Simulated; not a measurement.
What moves the field gradients of BAs with Fe replacing B?

Cell of run 1: a supercell of BAs (zinc blende type, F-43m) built from a COD entry, with the ions relaxed around the defect (PBE).

Space group F-43m (No. 216); a = 14.3310 Å.

```csv
site,Wyckoff,site symmetry,x,y,z
Fe,4a,-43m,0.0000,0.0000,0.0000
B2,48h,..m,0.1677,0.0003,0.1677
B5,16e,.3m,0.3334,0.8334,0.1666
B9,16e,.3m,0.6665,0.6665,0.3335
B15,24f,2.mm,0.5000,0.6667,0.5000
As28,16e,.3m,0.0885,0.9115,0.0885
As29,24g,2.mm,0.2500,0.9165,0.2500
As33,48h,..m,0.5832,0.7500,0.4168
As41,16e,.3m,0.4167,0.5833,0.4167
As54,4c,-43m,0.7500,0.2500,0.7500
```

One atom of each set is listed; the run and its k-mesh use a cell of 54 atoms with edges of 10.13, 10.13, 10.13 Å.

All runs are DFT with the program (plane waves and PAW, scalar-relativistic unless spin–orbit coupling is named, Γ-centred meshes, Fermi–Dirac smearing where given) in this cell. Start moments of run 1 as typed (μB): 5 on each Fe, none on the rest.

Run 1: PBE, with a start moment, atoms relaxed; 420 eV, 2×2×2 k-points, smearing 0.01 eV.
Run 2: r2SCAN, with a start moment, at the relaxed atoms; 500 eV, 2×2×2 k-points, smearing 0.01 eV.
Run 3: PBE+U, with a start moment, at the relaxed atoms; 420 eV, 2×2×2 k-points, smearing 0.01 eV (U = 4.0 eV on Fe d).

```csv
run,As28 V_zz (η),As29 V_zz (η),As33 V_zz (η),As41 V_zz (η),absolute moment (μB)
1,-6.82 (0.00),-0.92 (0.87),0.53 (0.46),0.19 (0.00),1.1
```

The results of the other runs, out of order. V_zz in 10²¹ V/m²; 4 of the 10 sets of like atoms are followed.

```json
{"result": "A", "As28 V_zz (η)": "-8.25 (0.00)", "As29 V_zz (η)": "-0.93 (0.69)", "As33 V_zz (η)": "0.51 (0.53)", "As41 V_zz (η)": "0.20 (0.00)", "absolute moment (μB)": "2.0"}
{"result": "B", "As28 V_zz (η)": "-8.84 (0.00)", "As29 V_zz (η)": "-1.08 (0.61)", "As33 V_zz (η)": "0.53 (0.71)", "As41 V_zz (η)": "0.16 (0.00)", "absolute moment (μB)": "3.4"}
```

(1) Which result belongs to which run?

Answers

(1) A is run 2, B is run 3. Taken one at a time, the Hubbard term moves the tensors on these sites by up to 2.02 (largest principal value of the change, on As28), the functional (r2SCAN with its higher cutoff) by 1.44 (As28). Without a gap such differences can lie within the error of the k-mesh, so this order isn't firm. The absolute moment differs much between the runs, so part of the changes comes from the spin state. The defect's own atom has next to no gradient in any run.

The defect repeats with the cell of 54 atoms, so it feels its images: sites between two images don't show the values beside a lone defect, and zeros or small values of η there can come from the images' arrangement. The relaxation keeps the site symmetry -43m of the start, so the impurity can't leave its site; a distortion that would localise the partly filled state isn't explored. In runs 2, 3 the program didn't check the stability of the electronic state in full, so a lower one may lie near. The cell keeps the host's lattice, at a calculated pressure of 6 GPa in run 3. In runs 1, 2, 3 the defect cell has no gap above 0.1 eV, so the values hang on the smearing and the k-mesh. Runs 1, 2: The run lost most of its start moments on Fe; a state with other moments may lie lower.

Run times: 3 timed runs behind this (inputs of 54 atoms) took 2.6 to 8.8 min of wall time each, on 4 threads of Arm Neoverse V2. Launch command: `dft run input.yaml --threads 4 --pin off --max-ram 10240MiB --backend cpu --events-out ev --progress --plain --runs-dir out`. The machines were shared, so the times are rough. The program was a development build.
